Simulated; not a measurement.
**TaC: levels along high-symmetry lines**

```
Ta C
1.0
     0.00000    2.23390    2.23390
     2.23390    0.00000    2.23390
     2.23390    2.23390    0.00000
Ta C
1 1
Direct
  0.00000 0.00000 0.00000
  0.50000 0.50000 0.50000
```

Atom numbers follow the list: Ta1, C2.

The conventional cell has a = 4.468 Å, b = 4.468 Å, c = 4.468 Å, α = 90.00°, β = 90.00°, γ = 90.00°. Ta (atom 1) is surrounded by 6 C at 2.23 Å. C (atom 2) has 6 Ta at 2.23 Å as nearest neighbours.

The cell is the one relaxed in the Materials Project (mp-1086), not relaxed further here; entries there can be hypothetical.

Spin polarisation is left out, and whether a magnetic state lies lower isn't shown here.

No spin–orbit coupling, which matters for the heavy atoms here.

Level of theory: DFT, r2SCAN, all-electron LAPW, scalar-relativistic.

Settings: a Γ-centred 13×13×13 k mesh, Fermi–Dirac smearing of 0.05 eV, basis error target 1 meV/atom, no spin polarisation.

Points in fractions of the reciprocal vectors of this cell: Γ (0, 0, 0), X (0.5, 0, 0.5), U (0.625, 0.25, 0.625), K (0.375, 0.375, 0.75), L (0.5, 0.5, 0.5), W (0.5, 0.25, 0.75). The path joins them by straight lines in the order Γ–X–U–K–Γ–L–W–X; legs that retrace an earlier one aren't tabulated. Energies are in eV from the Fermi level.

Metal or insulator at this level of theory?

No gap opens: metallic or semimetallic.

Tabulate bands 21 to 28, counted from the lowest band of the run, along the path.


```
k (1/Å)  point  band 21  band 22  band 23  band 24  band 25  band 26  band 27  band 28
   0.00      Γ   -15.68    -1.36    -1.36    -1.36    -0.64    -0.64    -0.64     0.60
   0.35          -15.12    -3.93    -2.30    -2.30    -2.02     0.85     1.08     1.08
   0.70          -13.94    -6.28    -3.28    -2.63    -2.63     1.50     3.24     3.24
   1.05          -13.48    -6.02    -4.26    -2.31    -2.31     2.24     4.22     4.22
   1.41      X   -13.59    -5.00    -4.61    -2.01    -2.01     2.58     4.15     4.15
   1.53          -13.54    -5.02    -4.70    -2.26    -1.97     2.94     4.09     4.16
   1.65          -13.37    -5.07    -5.01    -2.84    -1.78     3.84     3.91     4.16
   1.78          -13.11    -5.52    -5.15    -3.50    -1.33     3.61     4.14     5.03
   1.90      U   -12.80    -6.18    -5.23    -4.12    -0.63     3.21     4.08     6.36
   2.12          -12.61    -6.46    -5.28    -4.62     0.27     2.66     4.05     6.20
   2.33          -12.51    -6.57    -5.30    -4.90     1.50     1.58     4.06     6.14
   2.55          -12.61    -6.46    -5.28    -4.62     0.27     2.66     4.05     6.20
   2.76      K   -12.80    -6.18    -5.23    -4.12    -0.63     3.21     4.08     6.36
   3.14          -12.20    -7.63    -5.26    -5.24     1.68     2.38     3.42     5.10
   3.51          -13.45    -6.36    -4.98    -4.53     0.12     2.19     2.35     3.89
   3.88          -15.03    -3.61    -3.21    -3.00    -0.97     0.18     0.77     2.21
   4.26      Γ   -15.68    -1.36    -1.36    -1.36    -0.64    -0.64    -0.64     0.60
   4.56          -15.24    -3.14    -2.65    -2.65    -0.70    -0.70     0.27     2.84
   4.87          -14.05    -5.52    -4.35    -4.35     0.44     0.44     1.06     5.89
   5.17          -12.43    -7.74    -5.43    -5.43     1.95     1.95     2.34     7.69
   5.47      L   -11.25    -9.09    -5.80    -5.80     2.78     2.78     3.85     5.59
   5.72          -11.50    -8.73    -5.65    -5.61     2.23     2.66     3.63     6.63
   5.97          -12.04    -7.79    -5.41    -5.16     1.67     1.97     3.72     7.49
   6.22          -12.51    -6.57    -5.30    -4.90     1.50     1.58     4.06     6.14
   6.47      W   -12.69    -5.59    -5.28    -5.28     1.64     1.64     4.17     5.13
   6.64          -12.85    -5.24    -5.22    -5.17     0.41     2.77     4.16     4.85
   6.82          -13.19    -5.14    -5.03    -4.07    -0.75     3.59     4.16     4.16
   7.00          -13.48    -5.04    -4.76    -2.73    -1.64     3.19     4.03     4.15
   7.17      X   -13.59    -5.00    -4.61    -2.01    -2.01     2.58     4.15     4.15
```

Run time: the run behind this (2 atoms in its input) needed 38 s of wall time on one thread (processor not recorded). The program was a development build.
